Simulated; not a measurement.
Write the native input for the program that does the following.

* Task: band structure
* Functional: r2SCAN
* Potentials or basis: all-electron LAPW, scalar-relativistic
* Cutoff: 199 eV (chosen from the basis error)
* Basis error allowed: 0.001 eV/atom
* k mesh: 7 × 7 × 7
* Occupations: fermi-dirac, width 0.05 eV
* Spin: no spin polarisation

The system is MgTe.

```xyz
2
Lattice="0.0000 3.2320 3.2320 3.2320 0.0000 3.2320 3.2320 3.2320 0.0000" Properties=species:S:1:pos:R:3 pbc="T T T"
Te    1.6160    1.6160    1.6160
Mg    0.0000    0.0000    0.0000
```

The cell comes from a database or a generator and needn't be the stable form of this composition.

One way to write it, as run:

input.yaml

```yaml
crystal:
  lattice:
    - [0.0, 3.2319988239, 3.2319988239]
    - [3.2319988239, 0.0, 3.2319988239]
    - [3.2319988239, 3.2319988239, 0.0]
  atoms:
    - { symbol: Te, position: [0.25, 0.25, 0.25] }
    - { symbol: Mg, position: [0.0, 0.0, 0.0] }
kpoints:
  mp_grid: { grid: [7, 7, 7] }
  band_path:
    path:
      - [0.0, 0.0, 0.0]
      - [0.5, 0.0, 0.5]
      - [0.5, 0.25, 0.75]
      - [0.375, 0.375, 0.75]
      - [0.0, 0.0, 0.0]
      - [0.5, 0.5, 0.5]
      - [0.625, 0.25, 0.625]
      - [0.5, 0.25, 0.75]
    npoints: 6
scf:
  occupations: { method: fermi_dirac, width: 0.05 }
hamiltonian:
  xc: r2scan
  pseudopotentials: { kind: all_electron, lapw: { basis_error: 0.001 } }
output:
  forces: true
  stress: true
  eigenvalues: true
```

Potentials or basis: all-electron LAPW, scalar-relativistic.

Launch:

```bash
$ dft run input.yaml --threads 1 --pin off --max-ram 3072MiB --backend cpu --events-out ev --progress --plain --runs-dir out
```

It gave:

```yaml
Pressure: 0.0 GPa
Band_gap_on_the_k_mesh: 3.11 eV, direct
Band_gap_along_the_path: 3.11 eV, direct
```

Caveat: spin-orbit coupling is left out, which moves the levels of the heavy elements.

Wall time 33 s on 1 thread of Intel(R) Xeon(R) Processor @ 2.50GHz (Skylake/Cascade Lake) (shared host), peak memory 0.32 GiB.
